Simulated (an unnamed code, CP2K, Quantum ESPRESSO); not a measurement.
# MgS: 3 runs at one level of theory

```
S Mg
1.0
     4.03462    0.00000    0.00000
    -2.01731    3.49409    0.00000
     0.00000    0.00000    6.43229
S Mg
2 2
Direct
  0.66667 0.33333 0.87924
  0.33333 0.66667 0.37924
  0.33333 0.66667 0.99575
  0.66667 0.33333 0.49575
```

The cell comes from a database or a generator and needn't be the stable form of this composition.

Alike in all runs: task band structure; functional LDA; k mesh 8 × 8 × 4; occupations fermi-dirac, width 0.05 eV; no spin polarisation; no spin-orbit coupling. LDA stands for any of its common fits. Pressure is positive in compression and, in plane waves, holds the error of the finite cutoff. Gaps are the smaller of the mesh's and the band path's.

```
                                                        program and potentials  plane-wave cutoff (eV)         notes  band gap (eV)  pressure (GPa)  largest force (eV/Å)
CP2K, GTH_POTENTIALS S GTH-PADE-q6, Mg GTH-PADE-q10; TZVP-MOLOPT-PBE-GTH basis                       -  atomic basis           3.01           -0.65                     -
                                                Quantum ESPRESSO, GBRV 1.5 LDA                     612             -           3.15           -2.13                 0.052
                               unnamed, all-electron LAPW, scalar-relativistic                       -             -           3.15           -2.05                 0.052
```

Force on atom 1 (S), eV/Å:

```
                        program and potentials      x      y       z
                Quantum ESPRESSO, GBRV 1.5 LDA  0.000  0.000  -0.052
unnamed code, all-electron LAPW, scalar-relativistic  0.000  0.000  -0.052
```

The band gap spans 3.01 (CP2K, GTH_POTENTIALS S GTH-PADE-q6, Mg GTH-PADE-q10; TZVP-MOLOPT-PBE-GTH basis) to 3.15 eV (unnamed code, all-electron LAPW, scalar-relativistic), with all-electron results at 3.15. The pressure spans -2.13 (Quantum ESPRESSO, GBRV 1.5 LDA) to -0.65 GPa (CP2K, GTH_POTENTIALS S GTH-PADE-q6, Mg GTH-PADE-q10; TZVP-MOLOPT-PBE-GTH basis), with all-electron results at -2.05. The paths' points differ, which is worth about 0.01 eV. Rows in atomic bases carry the error of their basis and grid, which can be large.

Differences between rows come from potentials, basis sets and numerical settings, since the functional is the same but for its coding. Runs on potential files found faulty are left out.

The wide gap, 3.15 eV in the all-electron run, reflects the strongly polar Mg–S bond: the filled valence states are mainly S 3p, while the empty Mg 3s states contribute to the conduction band. The true gap of this wurtzite-type structure should be clearly larger, since the Kohn–Sham gap in LDA lacks the derivative discontinuity of the exchange-correlation potential.

The negative pressures show that the cell is stretched relative to LDA equilibrium, as expected if it was relaxed with a less strongly binding functional or taken from experiment. The polar axis leaves the internal coordinate free, and the residual force pulls S towards its axial Mg neighbour, so this bond would shorten slightly at fixed cell. The close agreement between the plane-wave and all-electron runs suggests that both effects belong to the geometry and functional rather than to the pseudopotentials. The lower gap in CP2K may stem from its basis or its potentials. None of this bears on the competition with rocksalt, the known ground-state structure of MgS.

Wall time with 4 atoms in the input: LDA band structure in the unnamed code, 11 s on 2 threads of Intel Xeon at 2.7 GHz. Time covers all that its run computed. The hosts were shared, so times are rough. The unnamed code was a development build. The version of Quantum ESPRESSO was 7.5.
